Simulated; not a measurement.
Runs of the program on CuO. The typed cell holds 8 atoms: a = 2.900 Å, b = 5.129 Å, c = 5.643 Å, α = 93.94°, β = 101.64°, γ = 97.69°.

```tsv
task	level	cell	k mesh	cutoff (eV)	target pressure (GPa)	gap on the mesh (eV)	pressure (GPa)	relaxed volume (Å³/atom)
single point	PBE	as given	16 × 9 × 9	420	-	none	8.9	-
relaxation of cell and atoms	PBEsol	relaxed to 2 GPa from: atom 8 moved 0.30 Å	9 × 5 × 5	420	2	none	2.0	-
relaxation of cell and atoms	PBE+D3(BJ)	relaxed	9 × 5 × 5	420	-	none	0.0	10.90
relaxation of cell and atoms	PBEsol	relaxed to 5 GPa from: atom 8 moved 0.30 Å	9 × 5 × 5	420	5	none	5.0	-
relaxation of cell and atoms	PBEsol	relaxed to 20 GPa from: atom 8 moved 0.30 Å	9 × 5 × 5	420	20	none	20.0	-
relaxation of cell and atoms	PBEsol	relaxed to 10 GPa from: atom 8 moved 0.30 Å	9 × 5 × 5	420	10	none	10.0	-
relaxation of cell and atoms	PBEsol	relaxed from: atom 8 moved 0.30 Å	9 × 5 × 5	420	0	none	0.0	(a)
relaxation of cell and atoms	r2SCAN+D3(BJ)	relaxed	9 × 5 × 5	500	-	none	0.0	10.60
```

Alike in all rows: potentials or basis built-in PAW; no spin polarisation; smearing fermi-dirac 0.05 eV.

Question: Fill in the values left out.

Answer: (a) 10.67.

Caveats: the run has no spin polarisation; semilocal functionals often make such compounds metallic where correlation or magnetic order opens a gap, which also shifts bond lengths; the plane-wave basis is chosen anew once the cell has moved, so the energies of steps on either side of that aren't comparable (some runs); the PAW data sets come from PBE, with cores solved anew for the run's functional, which leaves a small shift of forces and pressure (some runs); pairwise dispersion overbinds metals, which lowers pressure and volume (some runs); forces of over 1 eV/Å show positions far from the minimum, so gaps and moduli don't describe the material at rest (some runs); the dispersion damping was fitted for another functional or another form of the correction (some runs).

A gap of «none» marks a metal or a gap under the smearing width.

Wall time of the runs with 8 atoms in the input: PBE single point, 87 s; PBEsol cell relaxation (5 runs), 3.5 to 9.5 min each; PBE+D3(BJ) cell relaxation, 7.6 min; r2SCAN+D3(BJ) cell relaxation, 14 min. They ran on 4 threads of Arm Neoverse V1. Launch command: `dft run input.yaml --threads 4 --pin off --max-ram 11264MiB --backend cpu --events-out ev --progress --plain --runs-dir out`. This isn't a like-for-like benchmark. The hosts were shared, so the times are rough. The program was a development build.
